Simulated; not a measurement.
## Mn2Sn, a database entry at a rescaled volume

```xyz
6
Lattice="4.3801 0.0000 0.0000 -2.1901 3.7933 0.0000 0.0000 0.0000 5.4990" Properties=species:S:1:pos:R:3 pbc="T T T"
Sn   -0.0002    2.5290    1.3748
Sn    2.1898    1.2643    4.1243
Mn   -0.0002    2.5290    4.1243
Mn    2.1898    1.2643    1.3748
Mn    0.0000    0.0000    0.0000
Mn    0.0000    0.0000    2.7495
```

Method: PBE, no spin polarisation; PAW, plane waves to 420 eV, 9×9×6 Γ-centred mesh, fermi-dirac occupations (width 0.1 eV), atoms fixed.

Q: Is the cell too large or too small?

A: The pressure is -8.5 GPa (compression positive), so with the atoms held at these fractions the cell would first shrink. The principal stresses -18.0, -3.7, -3.7 GPa differ, so its shape would change too.

Q: How is the charge shared?

A: Bader charges in e: Mn -0.04 to +0.16, Sn -0.12. In the mean Mn gives up most and Sn takes most.

Q: What do density and ELF say about some of the short contacts?

A: Sn–Mn at 2.53 Å: least valence density 0.38 e/Å³ and ELF 0.30 there. Mn–Mn at 2.75 Å: least valence density 0.25 e/Å³ and ELF 0.34 there. These are pseudo-fields; inside the PAW spheres they differ from the all-electron ones.

Q: What happens at the Fermi level?

A: It is a metal, with about 20 states/eV a cell as the mean within 0.25 eV of the Fermi level, mostly Mn d (96 %).

Origin: a database entry at a rescaled volume. Caveats: no spin polarisation, so a magnetic state may lie lower.

Cost: the run behind this (6 atoms in its input) took 2.6 min of wall time on one thread (processor not recorded). The program was a development build.
